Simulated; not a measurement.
**WO₃: ab initio molecular dynamics**

Method: DFT PBE, scalar-relativistic, plane waves, PAW. The runs took a 420 eV cutoff, a shifted (0.5, 0.5, 0.5 steps) 2×2×2 mesh and Fermi–Dirac smearing (0.26 eV). The mesh is coarse. Spin–orbit coupling is left out, which matters for the heavy elements here. No spin polarisation.

16 atoms, starting at 1.06 times the perfect crystal's volume (space group P4/ncc, not the usual structure); Langevin thermostat at 3000 K (friction 0.02 fs⁻¹), fixed cell; 300 steps of 2 fs. The run is short and not equilibrated.

First frame:

```
W O
1.0
     5.42327    0.00000    0.00000
     0.00000    5.42327    0.00000
     0.00000    0.00000    8.18908
W O
4 12
Direct
  0.50798 0.00722 0.31608
  0.01994 0.51288 0.24352
  0.01331 0.43728 0.74757
  0.51432 0.96397 0.81508
  0.27417 0.72612 0.30991
  0.76516 0.73186 0.29235
  0.78349 0.26857 0.26677
  0.27766 0.23539 0.22178
  0.31093 0.70495 0.74087
  0.79944 0.70880 0.72586
  0.76263 0.23387 0.76498
  0.28496 0.21489 0.81266
  0.54103 0.90751 0.02894
  0.02335 0.44661 0.52603
  0.01667 0.51448 0.01173
  0.52047 0.02074 0.52454
```

* Mean temperature over the second half: 2839 K
* Mean pressure over the second half (kinetic part included): -0.6 GPa
* Mean potential energy above the perfect crystal (relaxed, at volume ratio 1; besides heat the difference comes from the volume, 6 % larger; its own run had another smearing, without effect beside its gap): 405 meV/atom
* Mean-square drift of O from first to last step (mean shift of all atoms removed): 0.29 Å²
* Mean-square drift of W from first to last step (mean shift of all atoms removed): 0.12 Å²

Pair distribution functions g(r), second half of the run, up to half the cell's height:

| r (Å) | O-O | O-W |
| --- | --- | --- |
| 1.55 | 0.0 | 0.0 |
| 1.65 | 0.0 | 2.0 |
| 1.75 | 0.0 | 5.6 |
| 1.85 | 0.0 | 5.5 |
| 1.95 | 0.0 | 2.5 |
| 2.05 | 0.0 | 2.4 |
| 2.15 | 0.1 | 1.7 |
| 2.25 | 0.4 | 1.6 |
| 2.35 | 0.8 | 0.7 |
| 2.45 | 1.0 | 0.7 |
| 2.55 | 1.2 | 0.7 |
| 2.65 | 2.5 | 0.4 |

Along the run (potential energy from its first value; pressure with the kinetic part):

```
t (fs) T (K)  ΔE_pot (meV/atom) P (GPa)
   0.0   2812                0.0     -7.6
  24.0   2604              138.4      2.0
  48.0   3182              177.2     -1.6
  72.0   2710              227.7     -5.7
  96.0   2618              286.2     -9.6
 120.0   2999              142.7      4.5
 144.0   2935              154.0     -7.6
 168.0   1842              266.5      4.5
 192.0   2761              159.9     -1.4
 216.0   2788               75.0     -3.2
 240.0   2450              150.7     -4.9
 264.0   2934              114.4     -0.8
 288.0   2749              228.5     -2.5
 312.0   1815              307.1      8.7
 336.0   2407              191.5     -1.9
 360.0   2159              193.1      5.5
 384.0   2637              124.8     -5.4
 408.0   2241              191.6     -4.4
 432.0   2738              292.0      0.0
 456.0   3586              150.9      3.3
 480.0   3615              139.9     -4.3
 504.0   3078              320.4      1.6
 528.0   2775              432.8     -3.3
 552.0   2104              391.3     15.3
 576.0   2892              377.6    -11.5
 600.0   3970              218.2      4.0
```

Cost: 1 run of about 50 core-minutes (earlier runs that led there not counted), on Intel Xeon Processor @ 2.70GHz (shared hosts).